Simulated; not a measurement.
MgBr₂: Br jump into a vacancy

Theory: DFT PBE+D3(BJ), scalar-relativistic, plane waves, PAW. Cutoff 420 eV, Γ-centred 4×4×4 k-points, Gaussian smearing of 0.05 eV. No spin polarisation.

The perfect supercell:

```
Mg Br
1.0
    -5.73038    3.30843    6.27668
     5.73038   -3.30843    6.27668
     3.82025    6.61687   -6.27668
Mg Br
8 16
Direct
  0.87500 0.37500 0.25000
  0.37500 0.87500 0.25000
  0.75000 0.75000 0.50000
  0.25000 0.25000 0.50000
  0.12500 0.62500 0.75000
  0.62500 0.12500 0.75000
  0.50000 0.50000 0.00000
  0.00000 0.00000 0.00000
  0.32870 0.16203 0.25000
  0.82870 0.66203 0.25000
  0.20370 0.53703 0.50000
  0.70370 0.03703 0.50000
  0.57870 0.41203 0.75000
  0.07870 0.91203 0.75000
  0.95370 0.28703 0.00000
  0.45370 0.78703 0.00000
  0.42130 0.58797 0.25000
  0.92130 0.08797 0.25000
  0.29630 0.96297 0.50000
  0.79630 0.46297 0.50000
  0.67130 0.83797 0.75000
  0.17130 0.33797 0.75000
  0.04630 0.71297 0.00000
  0.54630 0.21297 0.00000
```

Atom 9 (Br) is removed, leaving a vacancy of charge +1 (uniform background), and atom 23 jumps 3.74 Å into it. The vacancy and the half-way point are each relaxed at fixed cell, keeping their symmetry. The supercell is small.

(1) How high does the half-way point lie?

## Answers

(1) 0.97 eV above the relaxed vacancy, with the jumping atom 0.00 Å off the straight line, where the cell's symmetry pins it, so a bent path, which could be lower, wasn't tried. This is the barrier if that point is a first-order saddle, which wasn't checked.

Cost: 2 runs of about 33 core-minutes in all, on AMD EPYC 7R13 Processor (Zen 3) (shared hosts).